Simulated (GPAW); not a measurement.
Crystal: Ru.

```
CELL_PARAMETERS angstrom
2.70580 0.00000 0.00000
-1.35290 2.34329 0.00000
0.00000 0.00000 4.28190
ATOMIC_POSITIONS crystal
Ru 0.66667 0.33333 0.75000
Ru 0.33333 0.66667 0.25000
```

| Quantity | Value |
| --- | --- |
| Program | GPAW 26.7.0 |
| Task | relaxation of cell and atoms |
| Functional | BLYP |
| Dispersion | D4 |
| Potentials or basis | PAW data sets generated in the run's folder for this functional |
| Cutoff | 600 eV |
| Basis | pw |
| k mesh | 11 × 11 × 6 |
| Occupations | fermi-dirac, width 0.05 eV |
| Spin | no spin polarisation |

At the start: pressure 4.9 GPa; volume 13.57 Å³/atom.

Problem. Where does the relaxation end?

Solution. Over 8 steps the energy falls by 3.7 meV/atom and the volume is 13.79 Å³/atom (+1.6 %); space group P6_3/mmc (No. 194, to 0.05 Å).

Step by step:
```
step  energy change (eV)  largest force (eV/Å)  pressure (GPa)  volume (Å³)
   1              0.0000                0.0000            4.92        27.15
   2             -0.0045                0.0000            2.93        27.32
   3             -0.0074                0.0000           -0.12        27.59
   4             -0.0074                0.0000           -0.11        27.59
   5             -0.0074                0.0000           -0.09        27.59
   6             -0.0074                0.0000           -0.06        27.59
   7             -0.0074                0.0000           -0.02        27.58
   8             -0.0074                0.0000            0.02        27.58
```

Final structure:
```xyz
2
Lattice="2.7210 0.0000 0.0000 -1.3605 2.3565 0.0000 0.0000 0.0000 4.3015" Properties=species:S:1:pos:R:3 pbc="T T T"
Ru    1.3605    0.7855    3.2261
Ru    0.0000    1.5710    1.0754
```

Caveat: the real-space grid changes only in steps as the cell moves; pairwise dispersion overbinds metals, which lowers pressure and volume.

Run time: the BLYP+D4 cell relaxation behind this (2 atoms in its input) needed 3.3 min (wall time) on one thread of Arm Neoverse V1. The host was shared with other jobs, which can slow a run.
